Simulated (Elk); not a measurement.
## YN (Fm-3m): what TB-mBJ changes

```yaml
crystal:
  lattice:
    - [0.00000, 2.43850, 2.43850]
    - [2.43850, 0.00000, 2.43850]
    - [2.43850, 2.43850, 0.00000]
  atoms:
    - { symbol: Y, position: [0.00000, 0.00000, 0.00000] }
    - { symbol: N, position: [0.50000, 0.50000, 0.50000] }
```

Conventional cell: a = 4.877 Å, b = 4.877 Å, c = 4.877 Å, α = 90.00°, β = 90.00°, γ = 90.00°. Y (atom 1) is surrounded by 6 N at 2.44 Å. N (atom 2) has 6 Y at 2.44 Å as nearest neighbours.

Computed, not measured; unless marked otherwise by LDA, all-electron APW+lo in Elk 11.2.3 with local patches, scalar-relativistic. k mesh 8×8×8, Fermi-Dirac smearing of 0.027 eV, RKmax 7.5. Cell and positions are as listed in the database, not relaxed.

**Question.** The LDA gap on a 16×16×16 mesh is 0.088 eV. What does the TB-mBJ potential give (16×16×16 mesh)?

**Answer.** 1.059 eV with c = 1.289; the least direct gap is 1.406 eV.

**Question.** How do the optical peaks compare (independent particles; heights depend on the line widths given, and the highest peak can be another feature in each run)?

**Answer.** LDA:

- Window top: 30 eV
- Line width: 0.1905 eV
- Further gaussian width: 0.3 eV
- Highest loss peak energy x: 18.14 eV
- Highest loss peak height x: 1.27
- Highest eps2 peak energy x: 8.709 eV
- Highest eps2 peak height x: 7.413

TB-mBJ:

- Window top: 30 eV
- Line width: 0.1905 eV
- Further gaussian width: 0.3 eV
- Highest loss peak energy x: 12.6 eV
- Highest loss peak height x: 1.362
- Highest eps2 peak energy x: 8.651 eV
- Highest eps2 peak height x: 8.07

**Question.** How do the band masses compare? Directions are Cartesian, branches that no parabola fits are left out, and branches are counted from each run's own edge, so equal numbers needn't be the same band.

**Answer.** LDA:

```
Band gap : 0.0884 eV
```

| side | k a (r.l.u.) | k b (r.l.u.) | k c (r.l.u.) | direction | number | level from edge (eV) | band mass (mₑ) |
| --- | --- | --- | --- | --- | --- | --- | --- |
| conduction | 0.5 | 0.5 | 0 | 100 | 1 | 0 | 0.0886 |
| conduction | 0.5 | 0.5 | 0 | 001 | 1 | 0 | 1.28 |
| conduction | 0.5 | 0.5 | 0 | 110 | 1 | 0 | 0.0889 |
| conduction | 0.5 | 0.5 | 0 | 111 | 1 | 0 | 0.128 |

TB-mBJ:

```
Band gap : 1.059 eV
```

```
      side  k a (r.l.u.)  k b (r.l.u.)  k c (r.l.u.)  direction  number  level from edge (eV)  band mass (mₑ)
conduction           0.5           0.5             0        100       1                     0           0.206
conduction           0.5           0.5             0        001       1                     0            1.37
conduction           0.5           0.5             0        110       1                     0           0.206
conduction           0.5           0.5             0        111       1                     0           0.287
```

**Question.** On TB-mBJ bands, with local fields and a 12×12×12 mesh, what does TDDFT give with the random-phase approximation with local fields?

**Answer.** 

```json
{"Window top": "30 eV", "Line width": "0.1905 eV", "Further gaussian width": "0.3 eV", "Highest loss peak energy x": "12.85 eV", "Highest loss peak height x": "1.41", "Highest eps2 peak energy x": "8.812 eV", "Highest eps2 peak height x": "7.41"}
```

**Question.** On TB-mBJ bands, with local fields and a 12×12×12 mesh, what does TDDFT give with the bootstrap kernel?

**Answer.** 

- Window top: 30 eV
- Line width: 0.1905 eV
- Further gaussian width: 0.3 eV
- Highest loss peak energy x: 12.82 eV
- Highest loss peak height x: 1.479
- Highest eps2 peak energy x: 7.63 eV
- Highest eps2 peak height x: 7.518

**Question.** How do the TB-mBJ gap and conduction levels move with ln V (eV, read on the k mesh of the ground-state run, against the valence maximum; volume scaled by ±2 % with shape and fractional positions held)?

**Answer.** 

```json
{
 "Gap slope": "1.583 eV",
 "TB-mBJ c slope": "-0.1257"
}
```

```tsv
name	level slope (eV)
Gamma	-1.63
L	-5.72
K	-1.01
X	1.58
W	-2.79
```

**Question.** And with spin-orbit coupling (12×12×12 mesh, c = 1.289)?

**Answer.** The gap on the mesh becomes 1.037 eV (second variation, which gives heavy p splittings somewhat low).

Known limits: no spin-orbit coupling on heavy atoms; TB-mBJ has no energy functional, levels alone carry meaning; semilocal gaps are low, and what follows the gap (onsets, screening, light masses) shifts with it; this read-out of Elk was held against a second program or published values on a few crystals only; spectra summed at the mesh points alone; narrow gap on a mesh point, low-energy response too large; TB-mBJ tends to narrow bands, so its masses often come out heavy; local fields cut at few waves; the program warns of few empty states or of its linearisation energies.

Time and hardware: 12 timed runs behind this (inputs of 2 atoms) took 6.1 s to 11 min of wall time each (median 16 s), on one thread of Arm Neoverse V1. Launch command: `OMP_NUM_THREADS=1 elk`. The hosts were shared, so the times are rough.
